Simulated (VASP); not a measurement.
A run of VASP 6.6.1 is set up as follows.

File INCAR:

```
PREC = Accurate
ENCUT = 520
EDIFF = 1E-6
ISMEAR = 0
SIGMA = 0.1
LREAL = F
LASPH = T
NELM = 100
ALGO = Fast
ISIF = 2
LWAVE = F
LCHARG = T
GGA = PE
LELF = T
LVHAR = T
```

Contents of KPOINTS:

```
regular mesh
0
Gamma
  9 9 9
```

File POSCAR:

```
ScS
1.0
    0.0000000000      2.5830000000      2.5830000000
    2.5830000000      0.0000000000      2.5830000000
    2.5830000000      2.5830000000      0.0000000000
Sc S
1 1
Direct
    0.5000000000      0.5000000000      0.5000000000
    0.0000000000      0.0000000000      0.0000000000
```

Potentials or basis: VASP PAW PBE potentials, release 54 (Sc_sv, S).

Command:

```bash
$ cat potpaw_PBE.54/Sc_sv/POTCAR potpaw_PBE.54/S/POTCAR > POTCAR
$ mpirun -np 1 vasp_std > vasp.out
```

(1) What does it give for the pressure?

(2) Predict the band gap on the k mesh.

## Answers

(1) 3.4 GPa.

(2) none (metal or under the smearing width).

Run time: the PBE single point behind this (2 atoms in its input) took 20 s (wall time) on one MPI rank of Intel Xeon 6975P-C (Granite Rapids). The host was shared with other jobs, which can slow a run.
